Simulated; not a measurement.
CuO (Tenorite): single point with RPBE+D3(BJ)

The system is CuO (Tenorite).

```xyz
4
Lattice="2.3418 -1.7113 0.0000 2.3418 1.7113 0.0000 -0.8500 0.0000 5.0579" Properties=species:S:1:pos:R:3 pbc="T T T"
Cu    0.7459   -0.8557    2.5289
Cu    1.1709    0.8557    0.0000
O     1.7043    0.2793    3.7934
O     2.1293   -0.2793    1.2645
```

- Program: an electronic-structure code
- Task: single point
- Functional: RPBE
- Dispersion: D3(BJ)
- Potentials or basis: built-in PAW
- Cutoff: 420 eV (not typed: the program's choice for these potentials)
- k mesh: 10 × 10 × 5
- Occupations: gaussian, width 0.05 eV
- Spin: no spin polarisation

The pressure is -11.9 GPa and the largest force is 0.135 eV/Å. The band gap on the k mesh is none (metal or under the smearing width).

Forces on the atoms (eV/Å):
```
Cu   0.000  0.000  0.000
Cu   0.000  0.000  0.000
O    0.000 -0.135  0.000
O    0.000  0.135  0.000
```

Stress tensor (GPa, compression positive):
```
-11.02   0.00  -2.22
  0.00 -12.35   0.00
 -2.22   0.00 -12.24
```

Levels at points of the mesh, in eV from the Fermi level:
| k point | band 23 | band 24 | band 25 | band 26 | band 27 | band 28 |
| --- | --- | --- | --- | --- | --- | --- |
| (0.00, 0.00, 0.00) | -2.16 | -1.66 | 0.20 | 0.94 | 1.73 | 6.07 |
| (0.00, -0.50, 0.00) | -1.52 | -1.41 | 0.01 | 0.26 | 4.91 | 6.35 |
| (-0.50, -0.50, 0.00) | -1.65 | -1.22 | -0.66 | 1.07 | 3.38 | 7.16 |

It took 10 s on 2 threads of Intel(R) Xeon(R) Processor @ 2.50GHz (Skylake/Cascade Lake) (shared host), peak memory 0.44 GiB.

Caveat: the pressure holds a Pulay correction of +0.7 GPa for the finite cutoff; the run has no spin polarisation; semilocal functionals often make such compounds metallic where correlation or magnetic order opens a gap, which also shifts bond lengths; pairwise dispersion overbinds metals, which lowers pressure and volume; the PAW data sets come from PBE, with cores solved anew for the run's functional, which leaves a small shift of forces and pressure. With open d or f shells a metallic result of RPBE can be an artefact of self-interaction; +U or a hybrid may open a gap.
